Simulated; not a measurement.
**Computed properties of Hg**

```
Hg
1.0
     2.12432   -2.67258    0.00000
     2.12432    2.67258    0.00000
    -2.11513    0.00000    2.89220
Hg
1
Direct
  0.00000 0.00000 0.00000
```

Structure from Materials Project entry mp-1181096 (possibly hypothetical), not relaxed further.

No spin–orbit coupling, which matters for the heavy atoms here.

These are results of an electronic-structure code, DFT, r2SCAN, all-electron LAPW, scalar-relativistic, not measurements.

The runs use a Γ-centred 14×14×14 k mesh, Fermi–Dirac smearing of 0.08 eV, basis error target 0.25 meV/atom, no spin polarisation.

* Pressure at this cell: -1.72 GPa
* Volume per atom: 32.84 Å³

Task: Predict this quantity. Band gap.

Result: none: bands cross the Fermi level, a metal.

Task: Give the computed value. Density of states at the Fermi level (0.2 eV bin).

Result: 0.09 states/eV per cell.

Task: Give the computed value. Stress xx, yy, zz (compression positive).

Result: -1.74, -1.44, -1.97 GPa.

Run time: the run behind this took 2.9 min of wall time on one thread (processor not recorded). The command was `dft run input.yaml --threads 1 --pin off --max-ram 2048MiB --backend cpu --events-out ev --progress --plain --runs-dir out`. The program was a development build.
